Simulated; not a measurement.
Runs of the program on SiO2. Symmetry: P3_221, No. 154, trigonal system. Conventional cell: a = 4.917 Å, b = 4.917 Å, c = 5.432 Å, α = 90.00°, β = 90.00°, γ = 120.00°. Si (site symmetry 2) is surrounded by 4 O at 1.61 to 1.62 Å. O (site symmetry 1) is surrounded by 2 Si at 1.61 to 1.62 Å. The cell comes from a database or a generator and needn't be the stable form of this composition.

| potentials or basis | cutoff (eV) | gap on the mesh (eV) | pressure (GPa) | largest force (eV/Å) |
| --- | --- | --- | --- | --- |
| NC | 1240 | 5.96 | 5.7 | 0.28 |
| SPMS NC | 1034 | 5.99 | 5.0 | 0.24 |
| built-in PAW | 420 | (b) | 5.6 | 0.28 |
| PseudoDojo stringent (PBE files) | 1252 | (a) | 5.3 | 0.26 |
| PseudoDojo standard (PBE files) | 1143 | 5.99 | 5.0 | 0.24 |

Alike in all rows: task single point; level PBE; no spin polarisation; cell as given; k mesh 6 × 6 × 5; smearing fermi-dirac 0.05 eV.

Question: Fill in the values left out.

Answer: (a) 5.98; (b) 5.95.

Caveats: odd divisions of the mesh miss points on the zone boundary, where band edges often lie, so the gap on the mesh can be too wide.

A k mesh can miss the band edges.

Cost: 5 timed runs behind this (PBE single point; inputs of 9 atoms) needed 2 to 11 s of wall time each (median 10 s), on 4 threads of Arm Neoverse V2. Launch command: `dft run input.yaml --threads 4 --pin off --max-ram 11264MiB --backend cpu --events-out ev --progress --plain --runs-dir out`. The hosts were shared with other jobs. The program was a development build.
